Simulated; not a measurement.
ScAg: electron density at the nuclei under pressure

```
CELL_PARAMETERS angstrom
3.41200 0.00000 0.00000
0.00000 3.41200 0.00000
0.00000 0.00000 3.41200
ATOMIC_POSITIONS crystal
Sc 0.50000 0.50000 0.50000
Ag 0.00000 0.00000 0.00000
```

Atoms are numbered in the order listed.

The cell is COD entry 1509537, as deposited and not checked against the literature; nothing was relaxed.

Level of theory: DFT, PBE, all-electron PAW with datasets made for the crystal, scalar-relativistic.

Numerical set-up: a Γ-centred 10×10×10 k mesh, Fermi–Dirac smearing of 0.05 eV, cutoff 260 eV (chosen by the program for this cell), no spin polarisation.

The contact density is the mean electron density over the nuclear volume; its changes follow the s electrons' response to bonding and compression. Changes below are taken from the unscaled cell, where it is 48606 e/Å³ at Sc1, 948466 e/Å³ at Ag2.

```csv
V/V(cell),P (GPa),Δρ(0) Sc1 (e/Å³),Δρ(0) Ag2 (e/Å³)
0.9405,8.3,?,6.87
1.0000,2.0,0.00,0.00
1.0600,-2.6,?,?
```

Problem. Fill in "Δρ(0) Sc1 (e/Å³)" for the row "0.9405".

Solution. 0.42.

Problem. Give the missing entry: row "1.0600", column "Δρ(0) Sc1 (e/Å³)".

Solution. -0.38.

Problem. Fill in "Δρ(0) Ag2 (e/Å³)" for the row "1.0600".

Solution. -6.11.

The datasets are made afresh for each cell, so very small changes are uncertain.

Cost: 3 timed runs behind this (inputs of 2 atoms) needed 16 to 21 s of wall time each, on one thread (processor not recorded). The program was a development build.
